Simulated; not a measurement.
# Si2Mo: elastic constants

Aim: for Si2Mo, tighten the relaxation for response calculations and get the elastic tensor.

Computed with an electronic-structure code (DFT r2SCAN, scalar-relativistic, plane waves, PAW, unless a step's input says otherwise).

1 further run of the same task is left out (set aside as unsound or not needed).

**Measured values to compare with.**

From “Giant magnetoresistance, Fermi surface topology, Shoenberg effect and vanishing quantum oscillations in type-II Dirac semimetal candidates MoSi2 and WSi2”, 2022, arxiv:2202.05362, for a powder of Si2Mo: lattice constant a 3.20519 Å; lattice constant c 7.84461 Å.

The runs below are set against these values where they give the same quantity.

## 1. The structure to begin with

The structure is tetragonal, space group I4/mmm (No. 139). Conventional cell: a = 3.202 Å, b = 3.202 Å, c = 7.819 Å, α = 90.00°, β = 90.00°, γ = 90.00°. Around Si (site symmetry 4mm) lie 5 Si at 2.58 to 2.63 Å and 5 Mo at 2.60 to 2.62 Å. Around Mo (site symmetry 4/mmm) lie 10 Si at 2.60 to 2.62 Å.

Coordinates:

```xyz
3
Lattice="-1.6009 1.6009 3.9093 1.6009 -1.6009 3.9093 1.6009 1.6009 -3.9093" Properties=species:S:1:pos:R:3 pbc="T T T"
Si    0.0000    0.0000    2.6215
Si    0.0000    0.0000    5.1972
Mo    0.0000    0.0000    0.0000
```

It is the result of an earlier relaxation at this level (volume 13.36 Å³/atom; gap on the mesh: none (metal)).

## 2. Tight relaxation for the response runs, with the smearing for a metal

The response runs start from a cell at rest, found with their own mesh and filling of the bands.

input.yaml

```yaml
crystal:
  lattice:
    - [-1.6008747822, 1.6008747822, 3.9093339338]
    - [1.6008747822, -1.6008747822, 3.9093339338]
    - [1.6008747822, 1.6008747822, -3.9093339338]
  atoms:
    - { symbol: Si, position: [0.3352877687, 0.3352877687, 0.0] }
    - { symbol: Si, position: [0.6647122313, 0.6647122313, 0.0] }
    - { symbol: Mo, position: [0.0, 0.0, 0.0] }
basis:
  ecutwfc: 500
kpoints:
  mp_grid: { grid: [18, 18, 18] }
hamiltonian:
  xc: r2scan
scf:
  occupations: { method: fermi_dirac, width: 0.15 }
output:
  forces: true
  stress: true
  eigenvalues: true
relax:
  adjacent_minimum: "off"
  f_tol: 0.001
  max_steps: 60
  cell: { stress_tol: 0.01 }
```

On the command line:

```bash
dft run input.yaml --threads 2 --pin off --max-ram 5120MiB --backend cpu --events-out ev --progress --plain --runs-dir out
```

Output:

```text
Warning: RAYON_NUM_THREADS=2 ignored (pool sized by the plan → 2); use --threads N
Engine: dft, aarch64-unknown-linux-gnu
Pseudopotentials: kind: paw
Pseudopotential: Si, paw, valence charge 4, recommended cutoff 500 eV (meta_gga), Si.paw
Pseudopotential: Mo, paw, valence charge 14, recommended cutoff 500 eV (meta_gga), Mo.paw
Functional definition: r2SCAN
  parameter k0 = 0.174
  parameter k1 = 0.065
  parameter a1 = 4.9479
  exchange = r2scan_x(k0 = k0, k1 = k1, a1 = a1)
  correlation = r2scan_c
Crystal: 3 atoms, lattice volume = 40.075 Å³
Basis set: ecut = 500 eV, 1023 PW (Γ), exchange–correlation on 144×144×144 points (64 copies of the dense FFT grid, shifted against one another)
Bands: 15, of which v1, the nominal top of the filled ones, is band 11 counted from 1 (10 counted from 0)
Symmetry: 16 space group operations
Space group: I4/mmm (ITA 139), of the structure as read, at distance tolerance 3.4e-5 Å
k-points: 480 of 5832
Non-local potential: Si, projectors of the file, l = 0: 2, l = 1: 2, l = 2: 2
Non-local potential: Mo, projectors of the file, l = 0: 3, l = 1: 2, l = 2: 2, l = 3: 1
PAW form: soft (Blöchl's): semilocal exchange-correlation on the pseudo side does not see the compensation charge
PAW frozen core: Si, regenerated for the run's functional (the file was generated under x = pbe(κ = 0.804, μ = 0.2195149727645171), c = pbe(β = 0.06672455060314922))
PAW frozen core: Mo, regenerated for the run's functional (the file was generated under x = pbe(κ = 0.804, μ = 0.2195149727645171), c = pbe(β = 0.06672455060314922))
PAW one-centre angular grid: Si, 302 points (default); XC on 160 Gauss nodes
PAW one-centre angular grid: Mo, 590 points (default); XC on 160 Gauss nodes
Initial density: superposition of atomic densities (neutral atoms: chi_scale 0, normalization atom), corrected by the library's trained network
Initial wavefunctions: pseudopotential atomic-orbital guess
Functional: x = r2scan, c = r2scan; τ floored in thin density (d = 2e-4 eV/Å³)
SCF iter   1: F=—  HF=-6247.117170 eV  |F-HF|=—  |Δ(HF+E_count)|=         —  Δρ=7.74e-3  dr2=1.80e-2  dr2_τ=3.53e-2  ethr=1.77e-3  ⟨swp⟩=5.0  Hψ=39616  notcnv=0
preconditioner: auto → Kerker (q_TF=auto, 2.469 Å⁻¹)  [metal: Δε(μ)=0.010 eV  Ē_g=8.267 eV  σ=0.150 eV  W_gap=0.02  n_scr=10 (ndim 8)  ℏωp=21.9 eV  f_vac=0.000  D(μ)=0.27/eV (n_scr^D=0)]
SCF iter   2: F=—  HF=-6247.153928 eV  |F-HF|=—  |Δ(HF+E_count)|=   3.68e-2  Δρ=4.86e-3  dr2=7.23e-3  dr2_τ=1.38e-4  ethr=8.18e-5  ⟨swp⟩=2.0  Hψ=15139  notcnv=0
SCF iter   3: F=—  HF=-6247.153369 eV  |F-HF|=—  |Δ(HF+E_count)|=   5.59e-4  Δρ=7.43e-4  dr2=2.15e-4  dr2_τ=5.87e-5  ethr=3.28e-5  ⟨swp⟩=2.9  Hψ=13259  notcnv=0
SCF iter   4: F=—  HF=-6247.153342 eV  |F-HF|=—  |Δ(HF+E_count)|=   2.66e-5  Δρ=2.23e-4  dr2=1.42e-5  dr2_τ=1.59e-6  ethr=9.79e-7  ⟨swp⟩=2.3  Hψ=11114  notcnv=0
SCF iter   5: F=—  HF=-6247.153350 eV  |F-HF|=—  |Δ(HF+E_count)|=   8.30e-6  Δρ=5.86e-5  dr2=2.04e-6  dr2_τ=1.85e-7  ethr=6.44e-8  ⟨swp⟩=2.0  Hψ=10565  notcnv=0
SCF iter   6: F=—  HF=-6247.153351 eV  |F-HF|=—  |Δ(HF+E_count)|=   2.20e-7  Δρ=2.08e-5  dr2=1.19e-7  dr2_τ=8.25e-9  ethr=9.27e-9  ⟨swp⟩=2.7  Hψ=10893  notcnv=0
SCF iter   7: F=-6247.153351 eV  HF=-6247.153351 eV  |F-HF|=2.57e-8  |Δ(HF+E_count)|=   3.05e-7  Δρ=6.11e-6  dr2=1.02e-8  dr2_τ=3.60e-10  ethr=4.55e-10  ⟨swp⟩=5.2  Hψ=30353  notcnv=0
SCF 1 converged in 7 iterations: F = -6247.153351 eV  dr2 = 1.02e-8
relax step   1: F+E_penalty+E_count = -6247.15335102 eV  Δ(F+E_penalty+E_count) = +0.000e0 eV  max|allowed force component| = 1.070e-2 eV/Å  Δτ_max = 0.0000 Å  P = +0.049 GPa  Ω = 40.075 Å³  (7 SCF iters, dr2 threshold 1.00e-7 eV, accepted)
Crystal: 3 atoms, lattice volume = 40.082 Å³
Initial density: handed on by an earlier stage of this run
Initial wavefunctions: those handed on with the density
iter 1 solved again at ethr=3.47e-9 eV; its pass at ethr=3.10e-3 eV (dr2=7.63e-7 eV) is discarded
SCF iter   1: F=—  HF=-6247.153356 eV  |F-HF|=—  |Δ(HF+E_count)|=         —  Δρ=5.87e-5  dr2=1.02e-6  dr2_τ=3.55e-6  ethr=3.47e-9  ⟨swp⟩=3.2  Hψ=46027  notcnv=0
preconditioner: auto → Kerker (q_TF=auto, 2.469 Å⁻¹)  [metal: Δε(μ)=0.097 eV  Ē_g=8.253 eV  σ=0.150 eV  W_gap=0.16  n_scr=10 (ndim 8)  ℏωp=21.9 eV  f_vac=0.000  D(μ)=0.26/eV (n_scr^D=0)]
SCF iter   2: F=—  HF=-6247.153359 eV  |F-HF|=—  |Δ(HF+E_count)|=   2.60e-6  Δρ=3.25e-5  dr2=3.21e-7  dr2_τ=8.91e-9  ethr=3.47e-9  ⟨swp⟩=2.0  Hψ=12095  notcnv=0
SCF iter   3: F=-6247.153359 eV  HF=-6247.153359 eV  |F-HF|=8.88e-9  |Δ(HF+E_count)|=   1.36e-8  Δρ=8.39e-6  dr2=3.46e-8  dr2_τ=4.86e-9  ethr=2.43e-10  ⟨swp⟩=3.0  Hψ=29575  notcnv=0
SCF 2 converged in 3 iterations: F = -6247.153359 eV  dr2 = 3.46e-8
relax step   2: F+E_penalty+E_count = -6247.15335904 eV  Δ(F+E_penalty+E_count) = -8.027e-6 eV  max|allowed force component| = 1.682e-3 eV/Å  Δτ_max = 0.0004 Å  P = -0.009 GPa  Ω = 40.082 Å³  energy of the carried Pulay correction = -1.492e-6 eV  (3 SCF iters, dr2 threshold 5.35e-8 eV, accepted)
iter 1 solved again at ethr=8.62e-10 eV; its pass at ethr=3.10e-3 eV (dr2=1.90e-7 eV) is discarded
SCF iter   1: F=—  HF=-6247.153360 eV  |F-HF|=—  |Δ(HF+E_count)|=         —  Δρ=1.62e-5  dr2=2.16e-7  dr2_τ=1.90e-7  ethr=8.62e-10  ⟨swp⟩=2.0  Hψ=43311  notcnv=0
preconditioner: auto → Kerker (q_TF=auto, 2.469 Å⁻¹)  [metal: Δε(μ)=0.096 eV  Ē_g=8.253 eV  σ=0.150 eV  W_gap=0.16  n_scr=10 (ndim 8)  ℏωp=21.9 eV  f_vac=0.000  D(μ)=0.26/eV (n_scr^D=0)]
SCF iter   2: F=—  HF=-6247.153360 eV  |F-HF|=—  |Δ(HF+E_count)|=   1.56e-7  Δρ=7.51e-6  dr2=4.81e-8  dr2_τ=2.47e-9  ethr=8.62e-10  ⟨swp⟩=2.0  Hψ=11287  notcnv=0
SCF iter   3: F=—  HF=-6247.153360 eV  |F-HF|=—  |Δ(HF+E_count)|=   8.94e-9  Δρ=2.59e-6  dr2=6.21e-9  dr2_τ=2.88e-10  ethr=2.19e-10  ⟨swp⟩=2.3  Hψ=10497  notcnv=0
SCF iter   4: F=-6247.153360 eV  HF=-6247.153360 eV  |F-HF|=6.64e-11  |Δ(HF+E_count)|=  6.30e-10  Δρ=6.14e-7  dr2=1.49e-10  dr2_τ=1.53e-11  ethr=2.23e-11  ⟨swp⟩=4.0  Hψ=23955  notcnv=0
SCF 3 converged in 4 iterations: F = -6247.153360 eV  dr2 = 1.49e-10
relax step   3: F+E_penalty+E_count = -6247.15335995 eV  Δ(F+E_penalty+E_count) = -9.085e-7 eV  max|allowed force component| = 7.240e-4 eV/Å  Δτ_max = 0.0001 Å  P = -0.004 GPa  Ω = 40.082 Å³  energy of the carried Pulay correction = -1.337e-6 eV  (4 SCF iters, dr2 threshold 4.90e-9 eV, accepted)
Initial wavefunctions: pseudopotential atomic-orbital guess (no wavefunctions were taken with the density)
iter 1 solved again at ethr=2.69e-8 eV; its pass at ethr=3.10e-3 eV (dr2=5.91e-6 eV) is discarded
SCF iter   1: F=—  HF=-6247.153362 eV  |F-HF|=—  |Δ(HF+E_count)|=         —  Δρ=9.19e-7  dr2=1.91e-10  dr2_τ=1.72e-10  ethr=2.69e-8  ⟨swp⟩=3.7  Hψ=62315  notcnv=0
eigensolver tolerance schedule: the retry pair's looser diagonalisation over-reported the residual by 30851.82 of it (diagonalisation noise at 0.36 of the residual, at the tolerance the schedule requests for it); recorded, not acted on — ethr = c·dr2/N_el stays at c = 1.0e-1
SCF iter   2: F=—  HF=-6247.153361 eV  |F-HF|=—  |Δ(HF+E_count)|=   4.61e-7  Δρ=4.50e-7  dr2=5.98e-11  dr2_τ=1.99e-11  ethr=1.00e-12  ⟨swp⟩=3.0  Hψ=15866  notcnv=0
SCF iter   3: F=—  HF=-6247.153361 eV  |F-HF|=—  |Δ(HF+E_count)|=  7.55e-11  Δρ=2.17e-7  dr2=1.63e-11  dr2_τ=2.93e-12  ethr=1.00e-12  ⟨swp⟩=2.0  Hψ=8124  notcnv=0
SCF iter   4: F=—  HF=-6247.153361 eV  |F-HF|=—  |Δ(HF+E_count)|=  2.46e-11  Δρ=6.13e-8  dr2=1.39e-12  dr2_τ=5.13e-13  ethr=1.00e-12  ⟨swp⟩=2.0  Hψ=8040  notcnv=0
SCF iter   5: F=-6247.153361 eV  HF=-6247.153361 eV  |F-HF|=0.00e0  |Δ(HF+E_count)|=    0.00e0  Δρ=2.93e-8  dr2=2.53e-13  dr2_τ=6.93e-14  ethr=1.00e-12  ⟨swp⟩=5.0  Hψ=26792  notcnv=0
SCF 4 converged in 5 iterations: F = -6247.153361 eV  dr2 = 2.53e-13
relax step   4: F+E_penalty+E_count = -6247.15336130 eV  Δ(F+E_penalty+E_count) = -1.350e-6 eV  max|allowed force component| = 7.235e-4 eV/Å  Δτ_max = 0.0000 Å  P = -0.004 GPa  Ω = 40.082 Å³  stress off target by 1.00e-2 GPa  SCF on the basis re-selected at this cell (its energy is not comparable with the rows above)  (5 SCF iters)
basis re-selected at this cell: Δ(F+E_penalty+E_count) = -1.350e-6 eV, ΔP = -0.000 GPa vs the last step (what re-selecting the basis moved, of the pressure what is left beyond the Pulay correction that the steps carried, after the strain that the cell walked since its last selection, with what the two solves' SCF thresholds leave and, on support functions, any second-order correction that the steps lacked; it is no measure of the basis error at this ecutwfc). This SCF's stress stands 1.00e-2 GPa from its target on what of the cell is left free (relax.cell.stress_tol is 1.00e-2 GPa) and its largest allowed force component is 7.23e-4 eV/Å (relax.f_tol is 1.00e-3 eV/Å): not within both, so this SCF does not close the relaxation
Crystal: 3 atoms, lattice volume = 40.081 Å³
iter 1 solved again at ethr=7.75e-11 eV; its pass at ethr=3.10e-3 eV (dr2=1.71e-8 eV) is discarded
SCF iter   1: F=—  HF=-6247.153361 eV  |F-HF|=—  |Δ(HF+E_count)|=         —  Δρ=4.83e-6  dr2=1.91e-8  dr2_τ=1.44e-8  ethr=7.75e-11  ⟨swp⟩=2.0  Hψ=43312  notcnv=0
SCF iter   2: F=—  HF=-6247.153361 eV  |F-HF|=—  |Δ(HF+E_count)|=   1.20e-8  Δρ=2.67e-6  dr2=6.01e-9  dr2_τ=1.47e-10  ethr=7.75e-11  ⟨swp⟩=2.3  Hψ=11333  notcnv=0
SCF iter   3: F=—  HF=-6247.153361 eV  |F-HF|=—  |Δ(HF+E_count)|=   1.53e-9  Δρ=6.05e-7  dr2=2.99e-10  dr2_τ=4.56e-11  ethr=2.73e-11  ⟨swp⟩=2.3  Hψ=10083  notcnv=0
SCF iter   4: F=-6247.153361 eV  HF=-6247.153361 eV  |F-HF|=9.09e-13  |Δ(HF+E_count)|=  4.55e-11  Δρ=1.80e-7  dr2=9.59e-12  dr2_τ=1.72e-12  ethr=1.14e-12  ⟨swp⟩=4.0  Hψ=23150  notcnv=0
SCF 5 converged in 4 iterations: F = -6247.153361 eV  dr2 = 9.59e-12
relax step   5: F+E_penalty+E_count = -6247.15336149 eV  Δ(F+E_penalty+E_count) = -1.922e-7 eV  max|allowed force component| = 6.562e-5 eV/Å  Δτ_max = 0.0000 Å  P = -0.000 GPa  Ω = 40.081 Å³  energy of the carried Pulay correction = +1.374e-7 eV  (4 SCF iters, dr2 threshold 2.50e-10 eV, accepted)
iter 1 solved again at ethr=2.71e-8 eV; its pass at ethr=3.10e-3 eV (dr2=5.97e-6 eV) is discarded
SCF iter   1: F=—  HF=-6247.153362 eV  |F-HF|=—  |Δ(HF+E_count)|=         —  Δρ=3.48e-7  dr2=2.87e-11  dr2_τ=1.02e-11  ethr=2.71e-8  ⟨swp⟩=3.6  Hψ=62286  notcnv=0
eigensolver tolerance schedule: the retry pair's looser diagonalisation over-reported the residual by 207942.88 of it (diagonalisation noise at an unbounded share of the residual, at the tolerance the schedule requests for it); recorded, not acted on — ethr = c·dr2/N_el stays at c = 1.0e-1
SCF iter   2: F=—  HF=-6247.153361 eV  |F-HF|=—  |Δ(HF+E_count)|=   6.17e-7  Δρ=1.66e-7  dr2=7.55e-12  dr2_τ=8.70e-12  ethr=1.00e-12  ⟨swp⟩=3.0  Hψ=15901  notcnv=0
SCF iter   3: F=—  HF=-6247.153361 eV  |F-HF|=—  |Δ(HF+E_count)|=  9.09e-13  Δρ=1.13e-7  dr2=3.68e-12  dr2_τ=3.74e-13  ethr=1.00e-12  ⟨swp⟩=1.0  Hψ=7200  notcnv=0
SCF iter   4: F=-6247.153361 eV  HF=-6247.153361 eV  |F-HF|=1.82e-12  |Δ(HF+E_count)|=    0.00e0  Δρ=2.00e-8  dr2=1.79e-13  dr2_τ=1.03e-13  ethr=1.00e-12  ⟨swp⟩=4.0  Hψ=30396  notcnv=0
SCF 6 converged in 4 iterations: F = -6247.153361 eV  dr2 = 1.79e-13
relax step   6: F+E_penalty+E_count = -6247.15336135 eV  Δ(F+E_penalty+E_count) = +1.383e-7 eV  max|allowed force component| = 6.529e-5 eV/Å  Δτ_max = 0.0000 Å  P = -0.000 GPa  Ω = 40.081 Å³  stress off target by 3.77e-4 GPa  SCF on the basis re-selected at this cell (its energy is not comparable with the rows above)  (4 SCF iters)
basis re-selected at this cell: Δ(F+E_penalty+E_count) = +1.383e-7 eV, ΔP = +0.000 GPa vs the last step (what re-selecting the basis moved, of the pressure what is left beyond the Pulay correction that the steps carried, after the strain that the cell walked since its last selection, with what the two solves' SCF thresholds leave and, on support functions, any second-order correction that the steps lacked; it is no measure of the basis error at this ecutwfc). This SCF's stress stands 3.77e-4 GPa from its target on what of the cell is left free (relax.cell.stress_tol is 1.00e-2 GPa) and its largest allowed force component is 6.53e-5 eV/Å (relax.f_tol is 1.00e-3 eV/Å): within both
SCF converged after 4 iterations
Free energy (F): -6247.153361 eV
Harris-Foulkes:  -6247.153361 eV  (|F-HF|=1.82e-12)
Internal energy: -6247.131448 eV  (E = F + TS)
E sigma→0 (E₀):  -6247.142405 eV
Entropy (-TS):   -0.021913 eV (-7.304 meV/atom)
Fermi energy:    16.046939 eV
--- Per-component energies (eV) ---
  E_band       = -60.228669
  E_kinetic    = 530.718779
  E_local      = -1142.946736  (includes V_loc(G=0)·N_el)
  E_nonlocal   = 190.137270
  E_hartree    = 426.631121
  E_xc         = -286.065944
  E_vxc        = -363.261982  (∫ρ·V_xc dr)
  E_paw        = -4256.260059  (= ΣΔE_a)
  E_vpaw       = -149.717924  (= ΣTr[D̂ρ^β])
  E_aug_tail   = 0.000015  (compensation charges beyond the density's cutoff)
  E_vtau       = 21.579653  (kinetic-family band-sum trace: ∫τ·v_τ [+ j·A + Jᵃ·Aᵃ] dr)
  E_ewald      = -1708.971824
  E_core_change = -0.374070  (= ΣΔE_core)
  E_smearing   = -0.021913  (= −TS)
  E_closure    = 0.000000  (closes the sum)
  Σ components = -6247.153361   (vs F -6247.153361, Δ=0.00e0)
--- Forces (eV/Å), atoms counted from 1 ---
  atom   1  Si     0.00000000    -0.00000000    -0.00006529
  atom   2  Si     0.00000000    -0.00000000     0.00006529
  atom   3  Mo     0.00000000    -0.00000000     0.00000000
  max |Σ_I F_I| component: 4.86e-17 eV/Å
--- Stress (GPa, compression-positive) ---
       -0.000216      -0.000000       0.000000
       -0.000000      -0.000216       0.000000
        0.000000       0.000000       0.000377
  P = ⅓ Tr σ = -0.0000 GPa (-0.000 kbar)
--- Band table (eV; the first three rows and the last of 480) ---
  k-point 0: bands = ["-46.6086", "-20.0363", "-19.9447", "-19.9447", "1.8399", "9.2606", "12.5658", "12.9156", "13.2262", "13.2262", "16.3796", "19.4292", "19.5103", "19.7076", "19.7076"]
  k-point 1: bands = ["-46.6074", "-20.0346", "-19.9531", "-19.9517", "1.9418", "9.3505", "12.1270", "12.9383", "12.9639", "13.6951", "15.9871", "19.1569", "19.6046", "19.6331", "19.7636"]
  k-point 2: bands = ["-46.6038", "-20.0297", "-19.9768", "-19.9721", "2.2427", "9.6011", "11.5593", "12.3294", "13.0106", "14.2852", "15.0571", "18.6716", "19.5598", "19.8988", "19.9377"]
  k-point 479: bands = ["-46.6079", "-20.0655", "-19.9467", "-19.9467", "3.8870", "5.3309", "12.3906", "13.7659", "15.4188", "15.4188", "15.4738", "15.4738", "16.5246", "21.1895", "21.8449"]
--- Relaxed structure (4 steps of the walk, 4 accepted, 2 SCFs on fresh bases) ---
  F+E_penalty+E_count = -6247.15336135 eV   max|allowed force component| = 6.529e-5 eV/Å   (the final SCF, on the basis selected at the relaxed cell)
  cell:  # Å, volume = 40.0810 Å³
    - [-1.6007783440351062, 1.6007783440351062, 3.910356978490673]
    - [1.6007783440351062, -1.6007783440351062, 3.910356978490673]
    - [1.6007783440351062, 1.6007783440351062, -3.910356978490673]
  atoms:
    - { symbol: Si, position: [0.33522393172577875, 0.33522393172577875, 1.433777872831324e-35] }
    - { symbol: Si, position: [0.6647760682742213, 0.6647760682742213, 1.0501896793325456e-36] }
    - { symbol: Mo, position: [2.022247517073993e-21, 2.022247517073966e-21, -1.5958406517443265e-35] }
```

It took 2.3 min on 2 threads of Arm Neoverse V1, shared host; peak memory 0.83 GiB.

Step by step:

| step | E - E(step 1) (eV/cell) | largest force component (eV/Å) | pressure (GPa) | volume (Å³) |
| --- | --- | --- | --- | --- |
| 1 | 0.0000 | 0.0107 | 0.05 | 40.08 |
| 2 | 0.0000 | 0.0017 | -0.01 | 40.08 |
| 3 | 0.0000 | 0.0007 | 0.00 | 40.08 |
| 4 | 0.0000 | 0.0007 | 0.00 | 40.08 |
| 5 | 0.0000 | 0.0001 | 0.00 | 40.08 |
| 6 | 0.0000 | 0.0001 | 0.00 | 40.08 |

Step 1 is the start. Steps 4, 6 each repeat the geometry before them on a plane-wave basis chosen anew, so the energy can jump there without any move.

Lengths and angles in the start's conventional setting:

|  | before | after | change |
| --- | --- | --- | --- |
| a (Å) | 3.202 | 3.202 | 0.0 % |
| b (Å) | 3.202 | 3.202 | 0.0 % |
| c (Å) | 7.819 | 7.821 | 0.0 % |
| volume (Å³/atom) | 13.36 | 13.36 | 0.0 % |
| shortest distance (Å) | 2.576 | 2.577 | +0.1 % |
| space group (0.01 Å) | I4/mmm | I4/mmm | same |

The run keeps the 16 symmetry operations of the start, so it could not have lowered the symmetry.

(Part 1 of 2 ends here.)
